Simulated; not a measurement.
**MgB2: optics and the fine band structure**

Aim: levels on a fine mesh, and what follows from them: optical spectra of independent particles, band edges or the Fermi surface. Runs: cell and atoms relaxed (PAW); reference run (PAW and LAPW).

Computed with an electronic-structure code (DFT LDA, frozen-core PAW and all-electron LAPW, scalar-relativistic unless said, unless a step's input says otherwise).

1 further run of the same task is left out (it didn't finish).

## 1. The starting structure

The structure is hexagonal, space group P6/mmm (No. 191). The conventional cell has a = 3.085 Å, b = 3.085 Å, c = 3.523 Å, α = 90.00°, β = 90.00°, γ = 120.00°. Mg (site symmetry 6/mmm) is surrounded by 12 B at 2.51 Å. B (site symmetry -6m2) is surrounded by 3 B at 1.78 Å and 6 Mg at 2.51 Å.

Coordinates:

```
Mg B
1.0
     3.08500    0.00000    0.00000
    -1.54250    2.67169    0.00000
     0.00000    0.00000    3.52300
Mg B
1 2
Direct
  0.00000 0.00000 0.00000
  0.33333 0.66667 0.50000
  0.66667 0.33333 0.50000
```

Cartesian axes are those of the input's lattice vectors. The structure goes back to a database entry.

## 2. Cell and atoms relaxed, PAW

input.yaml

```yaml
crystal:
  lattice:
    - [3.08500000001, 0.0, 0.0]
    - [-1.54250000001, 2.67168837068, 0.0]
    - [0.0, 0.0, 3.523]
  atoms:
    - { symbol: Mg, position: [0.0, 0.0, 0.0] }
    - { symbol: B, position: [0.333333333333, 0.666666666667, 0.5] }
    - { symbol: B, position: [0.666666666667, 0.333333333333, 0.5] }
kpoints:
  mp_grid: { grid: [12, 12, 10] }
scf:
  occupations: { method: fermi_dirac, width: 0.1 }
hamiltonian:
  xc: lda
  pseudopotentials: { kind: paw }
relax:
  f_tol: 0.002
  max_steps: 80
  cell: {}
output:
  forces: true
  stress: true
```

Launch:

```
$ dft run input.yaml --threads 2 --pin off --max-ram 6144MiB --backend cpu --events-out ev --progress --plain --runs-dir out
```

The program printed:

```text
Engine: dft
Pseudopotentials: kind: paw
Pseudopotential: Mg, paw, valence charge 10, recommended cutoff 420 eV (normal), Mg.paw
Pseudopotential: B, paw, valence charge 3, recommended cutoff 420 eV (normal), B.paw
Functional definition: SPW92
  exchange = slater_x
  correlation = pw_c
Crystal: 3 atoms, lattice volume = 29.037 Å³
Basis set: ecut = 420 eV, 563 PW (Γ)
Bands: 12, of which v1, the nominal top of the filled ones, is band 8 counted from 1 (7 counted from 0)
Symmetry: 24 space group operations
Space group: P6/mmm (ITA 191), of the structure as read, at distance tolerance 3.1e-5 Å
k-points: 114 of 1440
Non-local potential: Mg, projectors of the file, l = 0: 3, l = 1: 2, l = 2: 1
Non-local potential: B, projectors of the file, l = 0: 2, l = 1: 2, l = 2: 1
PAW form: soft (Blöchl's): semilocal exchange-correlation on the pseudo side does not see the compensation charge
PAW frozen core: Mg, regenerated for the run's functional, and the local potential with it (the file was generated under x = pbe(κ = 0.804, μ = 0.2195149727645171), c = pbe(β = 0.06672455060314922))
PAW frozen core: B, regenerated for the run's functional, and the local potential with it (the file was generated under x = pbe(κ = 0.804, μ = 0.2195149727645171), c = pbe(β = 0.06672455060314922))
PAW one-centre angular grid: Mg, 110 points (default); XC on 64 Gauss nodes
PAW one-centre angular grid: B, 110 points (default); XC on 64 Gauss nodes
Initial density: superposition of atomic densities (neutral atoms: chi_scale 0, normalization atom), corrected by the library's trained network
Initial wavefunctions: pseudopotential atomic-orbital guess
Functional: x = slater, c = lda
SCF iter   1: F=—  HF=-2201.579283 eV  |F-HF|=—  |Δ(HF+E_count)|=         —  Δρ=6.42e-3  dr2=4.90e-3  ethr=1.77e-3  ⟨swp⟩=5.0  Hψ=7333  notcnv=0
preconditioner: auto → none  [metal: Δε(μ)=0.111 eV  Ē_g=11.046 eV  σ=0.100 eV  W_gap=0.27  n_scr=8 (ndim 8)  ℏωp=19.5 eV  f_vac=0.000  D(μ)=0.75/eV (n_scr^D=2)  sad-step TF]
SCF iter   2: F=—  HF=-2201.575563 eV  |F-HF|=—  |Δ(HF+E_count)|=   3.72e-3  Δρ=3.10e-3  dr2=1.63e-3  ethr=3.06e-5  ⟨swp⟩=2.3  Hψ=2954  notcnv=0
SCF iter   3: F=—  HF=-2201.574913 eV  |F-HF|=—  |Δ(HF+E_count)|=   6.50e-4  Δρ=6.80e-4  dr2=1.48e-4  ethr=1.02e-5  ⟨swp⟩=2.1  Hψ=2224  notcnv=0
SCF iter   4: F=—  HF=-2201.574871 eV  |F-HF|=—  |Δ(HF+E_count)|=   4.29e-5  Δρ=2.12e-4  dr2=1.21e-5  ethr=9.26e-7  ⟨swp⟩=1.9  Hψ=1700  notcnv=0
SCF iter   5: F=—  HF=-2201.574868 eV  |F-HF|=—  |Δ(HF+E_count)|=   2.39e-6  Δρ=6.61e-5  dr2=1.18e-6  ethr=7.54e-8  ⟨swp⟩=1.3  Hψ=1586  notcnv=0
SCF iter   6: F=-2201.574868 eV  HF=-2201.574868 eV  |F-HF|=5.75e-9  |Δ(HF+E_count)|=   1.52e-7  Δρ=1.01e-5  dr2=2.38e-8  ethr=6.25e-10  ⟨swp⟩=3.4  Hψ=4931  notcnv=0
SCF 1 converged in 6 iterations: F = -2201.574868 eV  dr2 = 2.38e-8
relax step   1: F+E_penalty+E_count = -2201.57486803 eV  Δ(F+E_penalty+E_count) = +0.000e0 eV  max|allowed force component| = 1.665e-16 eV/Å  Δτ_max = 0.0000 Å  P = -7.565 GPa  Ω = 29.037 Å³  (6 SCF iters, dr2 threshold 1.00e-7 eV, accepted)
Crystal: 3 atoms, lattice volume = 28.027 Å³
Basis set: ecut = 420 eV, 539 PW (Γ)
Initial density: handed on by an earlier stage of this run
Initial wavefunctions: those handed on with the density
iter 1 solved again at ethr=6.98e-5 eV; its pass at ethr=3.10e-3 eV (dr2=1.12e-2 eV) is discarded
SCF iter   1: F=—  HF=-2201.611598 eV  |F-HF|=—  |Δ(HF+E_count)|=         —  Δρ=4.71e-3  dr2=1.12e-2  ethr=6.98e-5  ⟨swp⟩=1.0  Hψ=9099  notcnv=0
preconditioner: auto → none  [metal: Δε(μ)=0.046 eV  Ē_g=11.353 eV  σ=0.100 eV  W_gap=0.11  n_scr=8 (ndim 8)  ℏωp=19.8 eV  f_vac=0.000  D(μ)=0.74/eV (n_scr^D=2)]
SCF iter   2: F=—  HF=-2201.607608 eV  |F-HF|=—  |Δ(HF+E_count)|=   3.99e-3  Δρ=6.88e-4  dr2=2.03e-4  ethr=6.98e-5  ⟨swp⟩=2.0  Hψ=2080  notcnv=0
SCF iter   3: F=—  HF=-2201.607511 eV  |F-HF|=—  |Δ(HF+E_count)|=   9.77e-5  Δρ=3.06e-4  dr2=1.64e-5  ethr=1.27e-6  ⟨swp⟩=2.4  Hψ=2023  notcnv=0
SCF iter   4: F=—  HF=-2201.607498 eV  |F-HF|=—  |Δ(HF+E_count)|=   1.26e-5  Δρ=3.79e-5  dr2=1.57e-7  ethr=1.87e-9  ⟨swp⟩=3.3  Hψ=5510  notcnv=0
SCF iter   5: F=-2201.607498 eV  HF=-2201.607498 eV  |F-HF|=1.24e-9  |Δ(HF+E_count)|=   2.01e-7  Δρ=5.72e-6  dr2=3.21e-9  ethr=9.81e-10  ⟨swp⟩=3.9  Hψ=3874  notcnv=0
SCF 2 converged in 5 iterations: F = -2201.607498 eV  dr2 = 3.21e-9
relax step   2: F+E_penalty+E_count = -2201.60749784 eV  Δ(F+E_penalty+E_count) = -3.263e-2 eV  max|allowed force component| = 1.110e-16 eV/Å  Δτ_max = 0.0000 Å  P = -2.625 GPa  Ω = 28.027 Å³  energy of the carried Pulay correction = +1.159e-3 eV  (5 SCF iters, dr2 threshold 3.00e-7 eV, accepted)
Crystal: 3 atoms, lattice volume = 27.551 Å³
iter 1 solved again at ethr=2.08e-5 eV; its pass at ethr=3.10e-3 eV (dr2=3.33e-3 eV) is discarded
SCF iter   1: F=—  HF=-2201.613029 eV  |F-HF|=—  |Δ(HF+E_count)|=         —  Δρ=2.62e-3  dr2=3.33e-3  ethr=2.08e-5  ⟨swp⟩=1.0  Hψ=8098  notcnv=0
preconditioner: auto → none  [metal: Δε(μ)=0.109 eV  Ē_g=11.474 eV  σ=0.100 eV  W_gap=0.27  n_scr=8 (ndim 8)  ℏωp=20.0 eV  f_vac=0.000  D(μ)=0.73/eV (n_scr^D=2)]
SCF iter   2: F=—  HF=-2201.611829 eV  |F-HF|=—  |Δ(HF+E_count)|=   1.20e-3  Δρ=3.61e-4  dr2=5.80e-5  ethr=2.08e-5  ⟨swp⟩=2.0  Hψ=1730  notcnv=0
SCF iter   3: F=—  HF=-2201.611804 eV  |F-HF|=—  |Δ(HF+E_count)|=   2.55e-5  Δρ=1.61e-4  dr2=4.66e-6  ethr=3.62e-7  ⟨swp⟩=2.1  Hψ=1764  notcnv=0
SCF iter   4: F=-2201.611800 eV  HF=-2201.611800 eV  |F-HF|=6.21e-8  |Δ(HF+E_count)|=   3.48e-6  Δρ=1.92e-5  dr2=3.97e-8  ethr=1.87e-9  ⟨swp⟩=3.0  Hψ=5331  notcnv=0
SCF 3 converged in 4 iterations: F = -2201.611800 eV  dr2 = 3.97e-8
relax step   3: F+E_penalty+E_count = -2201.61180024 eV  Δ(F+E_penalty+E_count) = -4.302e-3 eV  max|allowed force component| = 2.097e-16 eV/Å  Δτ_max = 0.0000 Å  P = +0.233 GPa  Ω = 27.551 Å³  energy of the carried Pulay correction = +1.742e-3 eV  (4 SCF iters, dr2 threshold 3.00e-7 eV, accepted)
Crystal: 3 atoms, lattice volume = 27.575 Å³
iter 1 solved again at ethr=1.27e-7 eV; its pass at ethr=3.10e-3 eV (dr2=2.03e-5 eV) is discarded
SCF iter   1: F=—  HF=-2201.611829 eV  |F-HF|=—  |Δ(HF+E_count)|=         —  Δρ=2.27e-4  dr2=2.18e-5  ethr=1.27e-7  ⟨swp⟩=2.2  Hψ=8862  notcnv=0
preconditioner: auto → none  [metal: Δε(μ)=0.142 eV  Ē_g=11.450 eV  σ=0.100 eV  W_gap=0.34  n_scr=8 (ndim 8)  ℏωp=20.0 eV  f_vac=0.000  D(μ)=0.71/eV (n_scr^D=2)]
SCF iter   2: F=—  HF=-2201.611822 eV  |F-HF|=—  |Δ(HF+E_count)|=   7.53e-6  Δρ=3.99e-5  dr2=4.51e-7  ethr=1.27e-7  ⟨swp⟩=2.0  Hψ=1742  notcnv=0
SCF iter   3: F=-2201.611821 eV  HF=-2201.611821 eV  |F-HF|=9.57e-10  |Δ(HF+E_count)|=   1.40e-7  Δρ=2.08e-5  dr2=4.66e-8  ethr=1.87e-9  ⟨swp⟩=4.0  Hψ=4083  notcnv=0
SCF 4 converged in 3 iterations: F = -2201.611821 eV  dr2 = 4.66e-8
relax step   4: F+E_penalty+E_count = -2201.61182137 eV  Δ(F+E_penalty+E_count) = -2.113e-5 eV  max|allowed force component| = 1.079e-16 eV/Å  Δτ_max = 0.0000 Å  P = +0.007 GPa  Ω = 27.575 Å³  energy of the carried Pulay correction = +1.704e-3 eV  (3 SCF iters, dr2 threshold 3.00e-7 eV, accepted)
Crystal: 3 atoms, lattice volume = 27.580 Å³
iter 1 solved again at ethr=3.43e-10 eV; its pass at ethr=3.10e-3 eV (dr2=5.49e-8 eV) is discarded
SCF iter   1: F=—  HF=-2201.611821 eV  |F-HF|=—  |Δ(HF+E_count)|=         —  Δρ=1.16e-5  dr2=3.80e-8  ethr=3.43e-10  ⟨swp⟩=3.0  Hψ=9010  notcnv=0
preconditioner: auto → none  [metal: Δε(μ)=0.141 eV  Ē_g=11.450 eV  σ=0.100 eV  W_gap=0.34  n_scr=8 (ndim 8)  ℏωp=20.0 eV  f_vac=0.000  D(μ)=0.71/eV (n_scr^D=2)]
SCF iter   2: F=-2201.611821 eV  HF=-2201.611821 eV  |F-HF|=3.27e-9  |Δ(HF+E_count)|=   1.79e-8  Δρ=4.18e-6  dr2=3.76e-9  ethr=1.26e-10  ⟨swp⟩=2.6  Hψ=4565  notcnv=0
SCF 5 converged in 2 iterations: F = -2201.611821 eV  dr2 = 3.76e-9
relax step   5: F+E_penalty+E_count = -2201.61182127 eV  Δ(F+E_penalty+E_count) = +1.000e-7 eV  max|allowed force component| = 9.869e-17 eV/Å  Δτ_max = 0.0000 Å  P = +0.000 GPa  Ω = 27.580 Å³  energy of the carried Pulay correction = +1.701e-3 eV  (2 SCF iters, dr2 threshold 2.02e-8 eV, accepted)
Initial wavefunctions: pseudopotential atomic-orbital guess (no wavefunctions were taken with the density)
iter 1 solved again at ethr=4.62e-8 eV; its pass at ethr=3.10e-3 eV (dr2=7.38e-6 eV) is discarded
SCF iter   1: F=—  HF=-2201.610395 eV  |F-HF|=—  |Δ(HF+E_count)|=         —  Δρ=1.04e-4  dr2=3.03e-7  ethr=4.62e-8  ⟨swp⟩=3.2  Hψ=11169  notcnv=0
SCF iter   2: F=—  HF=-2201.610396 eV  |F-HF|=—  |Δ(HF+E_count)|=   1.68e-7  Δρ=5.25e-5  dr2=7.48e-8  ethr=1.89e-9  ⟨swp⟩=1.8  Hψ=1806  notcnv=0
SCF iter   3: F=—  HF=-2201.610396 eV  |F-HF|=—  |Δ(HF+E_count)|=   2.19e-7  Δρ=5.76e-6  dr2=9.31e-9  ethr=4.67e-10  ⟨swp⟩=2.1  Hψ=1701  notcnv=0
SCF iter   4: F=-2201.610396 eV  HF=-2201.610396 eV  |F-HF|=0.00e0  |Δ(HF+E_count)|=   1.83e-9  Δρ=5.17e-7  dr2=2.52e-11  ethr=1.00e-12  ⟨swp⟩=5.0  Hψ=6654  notcnv=0
SCF 6 converged in 4 iterations: F = -2201.610396 eV  dr2 = 2.52e-11
relax step   6: F+E_penalty+E_count = -2201.61039574 eV  Δ(F+E_penalty+E_count) = +1.426e-3 eV  max|allowed force component| = 1.049e-16 eV/Å  Δτ_max = 0.0000 Å  P = -0.062 GPa  Ω = 27.580 Å³  stress off target by 6.43e-2 GPa  SCF on the basis re-selected at this cell (its energy is not comparable with the rows above)  (4 SCF iters)
basis re-selected at this cell: Δ(F+E_penalty+E_count) = +1.426e-3 eV, ΔP = -0.062 GPa vs the last step (what re-selecting the basis moved, of the pressure what is left beyond the Pulay correction that the steps carried, after the strain that the cell walked since its last selection, with what the two solves' SCF thresholds leave and, on support functions, any second-order correction that the steps lacked; it is no measure of the basis error at this ecutwfc). This SCF's stress stands 6.43e-2 GPa from its target on what of the cell is left free (relax.cell.stress_tol is 5.00e-2 GPa) and its largest allowed force component is 1.05e-16 eV/Å (relax.f_tol is 2.00e-3 eV/Å): not within both, so this SCF does not close the relaxation
Crystal: 3 atoms, lattice volume = 27.569 Å³
iter 1 solved again at ethr=9.23e-9 eV; its pass at ethr=3.10e-3 eV (dr2=1.48e-6 eV) is discarded
SCF iter   1: F=—  HF=-2201.610411 eV  |F-HF|=—  |Δ(HF+E_count)|=         —  Δρ=5.39e-5  dr2=1.44e-6  ethr=9.23e-9  ⟨swp⟩=2.0  Hψ=7980  notcnv=0
preconditioner: auto → none  [metal: Δε(μ)=0.141 eV  Ē_g=11.453 eV  σ=0.100 eV  W_gap=0.34  n_scr=8 (ndim 8)  ℏωp=20.0 eV  f_vac=0.000  D(μ)=0.71/eV (n_scr^D=2)]
SCF iter   2: F=—  HF=-2201.610411 eV  |F-HF|=—  |Δ(HF+E_count)|=   5.23e-7  Δρ=7.83e-6  dr2=2.49e-8  ethr=9.00e-9  ⟨swp⟩=2.0  Hψ=1731  notcnv=0
SCF iter   3: F=-2201.610411 eV  HF=-2201.610411 eV  |F-HF|=1.89e-9  |Δ(HF+E_count)|=   1.19e-8  Δρ=3.43e-6  dr2=2.09e-9  ethr=6.46e-11  ⟨swp⟩=4.0  Hψ=4099  notcnv=0
SCF 7 converged in 3 iterations: F = -2201.610411 eV  dr2 = 2.09e-9
relax step   7: F+E_penalty+E_count = -2201.61041086 eV  Δ(F+E_penalty+E_count) = -1.512e-5 eV  max|allowed force component| = 1.110e-16 eV/Å  Δτ_max = 0.0000 Å  P = -0.001 GPa  Ω = 27.569 Å³  energy of the carried Pulay correction = +1.309e-5 eV  (3 SCF iters, dr2 threshold 1.03e-8 eV, accepted)
iter 1 solved again at ethr=4.76e-8 eV; its pass at ethr=3.10e-3 eV (dr2=7.62e-6 eV) is discarded
SCF iter   1: F=—  HF=-2201.610392 eV  |F-HF|=—  |Δ(HF+E_count)|=         —  Δρ=4.31e-6  dr2=2.30e-9  ethr=4.76e-8  ⟨swp⟩=3.1  Hψ=11125  notcnv=0
preconditioner: auto → none  [metal: Δε(μ)=0.142 eV  Ē_g=11.453 eV  σ=0.100 eV  W_gap=0.34  n_scr=8 (ndim 8)  ℏωp=20.0 eV  f_vac=0.000  D(μ)=0.71/eV (n_scr^D=2)]
SCF iter   2: F=—  HF=-2201.610392 eV  |F-HF|=—  |Δ(HF+E_count)|=   1.10e-7  Δρ=1.93e-6  dr2=4.12e-10  ethr=1.44e-11  ⟨swp⟩=2.6  Hψ=2457  notcnv=0
SCF iter   3: F=-2201.610392 eV  HF=-2201.610392 eV  |F-HF|=6.82e-12  |Δ(HF+E_count)|=  2.79e-10  Δρ=2.42e-7  dr2=6.55e-12  ethr=1.00e-12  ⟨swp⟩=4.5  Hψ=6367  notcnv=0
SCF 8 converged in 3 iterations: F = -2201.610392 eV  dr2 = 6.55e-12
relax step   8: F+E_penalty+E_count = -2201.61039208 eV  Δ(F+E_penalty+E_count) = +1.878e-5 eV  max|allowed force component| = 1.110e-16 eV/Å  Δτ_max = 0.0000 Å  P = -0.001 GPa  Ω = 27.569 Å³  stress off target by 1.58e-3 GPa  SCF on the basis re-selected at this cell (its energy is not comparable with the rows above)  (3 SCF iters)
basis re-selected at this cell: Δ(F+E_penalty+E_count) = +1.878e-5 eV, ΔP = -0.000 GPa vs the last step (what re-selecting the basis moved, of the pressure what is left beyond the Pulay correction that the steps carried, after the strain that the cell walked since its last selection, with what the two solves' SCF thresholds leave and, on support functions, any second-order correction that the steps lacked; it is no measure of the basis error at this ecutwfc). This SCF's stress stands 1.58e-3 GPa from its target on what of the cell is left free (relax.cell.stress_tol is 5.00e-2 GPa) and its largest allowed force component is 1.11e-16 eV/Å (relax.f_tol is 2.00e-3 eV/Å): within both
SCF converged after 3 iterations
Free energy (F): -2201.610392 eV
Harris-Foulkes:  -2201.610392 eV  (|F-HF|=6.82e-12)
Internal energy: -2201.586776 eV  (E = F + TS)
E sigma→0 (E₀):  -2201.598584 eV
Entropy (-TS):   -0.023616 eV (-7.872 meV/atom)
Fermi energy:    9.542919 eV
--- Per-component energies (eV) ---
  E_band       = -285.989648
  E_kinetic    = 177.114382
  E_local      = -1498.840768  (includes V_loc(G=0)·N_el)
  E_nonlocal   = 120.153187
  E_hartree    = 532.553515
  E_xc         = -94.651975
  E_vxc        = -116.032725  (∫ρ·V_xc dr)
  E_paw        = -415.740751  (= ΣΔE_a)
  E_vpaw       = -33.490825  (= ΣTr[D̂ρ^β])
  E_aug_tail   = -0.000002  (compensation charges beyond the density's cutoff)
  E_ewald      = -1022.416512
  E_core_change = 0.242148  (= ΣΔE_core)
  E_smearing   = -0.023616  (= −TS)
  E_closure    = -0.000000  (closes the sum)
  Σ components = -2201.610392   (vs F -2201.610392, Δ=0.00e0)
--- Forces (eV/Å), atoms counted from 1 ---
  atom   1  Mg     0.00000000    -0.00000000     0.00000000
  atom   2  B     -0.00000000    -0.00000000     0.00000000
  atom   3  B      0.00000000     0.00000000     0.00000000
  max |Σ_I F_I| component: 6.78e-32 eV/Å
--- Stress (GPa, compression-positive) ---
       -0.001048       0.000000      -0.000000
        0.000000      -0.001048       0.000000
       -0.000000       0.000000      -0.001576
  P = ⅓ Tr σ = -0.0012 GPa (-0.012 kbar)
--- Relaxed structure (6 steps of the walk, 6 accepted, 2 SCFs on fresh bases) ---
  F+E_penalty+E_count = -2201.61039208 eV   max|allowed force component| = 1.110e-16 eV/Å   (the final SCF, on the basis selected at the relaxed cell)
  cell:  # Å, volume = 27.5691 Å³
    - [3.037170084145468, 2.842003004191588e-12, 0.0]
    - [-1.5185850420751952, 2.6302664484826757, 0.0]
    - [0.0, 0.0, 3.451064227674031]
  atoms:
    - { symbol: Mg, position: [-5.137709121537234e-35, 1.2615159161773167e-34, 0.0] }
    - { symbol: B, position: [0.33333333333333337, 0.6666666666666669, 0.5] }
    - { symbol: B, position: [0.6666666666666667, 0.33333333333333337, 0.5] }
```

It took 4.6 s on 2 threads of Intel Xeon Platinum 8488C (Sapphire Rapids), shared host; peak memory 0.4 GiB.

Relaxation path:

```tsv
step	energy from step 1 (eV/cell)	largest force component (eV/Å)	pressure (GPa)	volume (Å³)
1	0.0000	0.0000	-7.56	29.04
2	-0.0326	0.0000	-2.63	28.03
3	-0.0369	0.0000	0.23	27.55
4	-0.0370	0.0000	0.01	27.58
5	-0.0370	0.0000	0.00	27.58
6	-0.0355	0.0000	-0.06	27.58
7	-0.0355	0.0000	0.00	27.57
8	-0.0355	0.0000	0.00	27.57
```

Step 1 is the start. Steps 6, 8 repeat the geometry before on a plane-wave basis chosen anew for that cell, so the energy can jump there without any move; the table keeps such jumps.

| input's cell | before | after | change |
| --- | --- | --- | --- |
| a (Å) | 3.085 | 3.037 | -1.6 % |
| b (Å) | 3.085 | 3.037 | -1.6 % |
| c (Å) | 3.523 | 3.451 | -2.0 % |
| volume (Å³/atom) | 9.68 | 9.19 | -5.1 % |

(Part 1 of 2 ends here.)
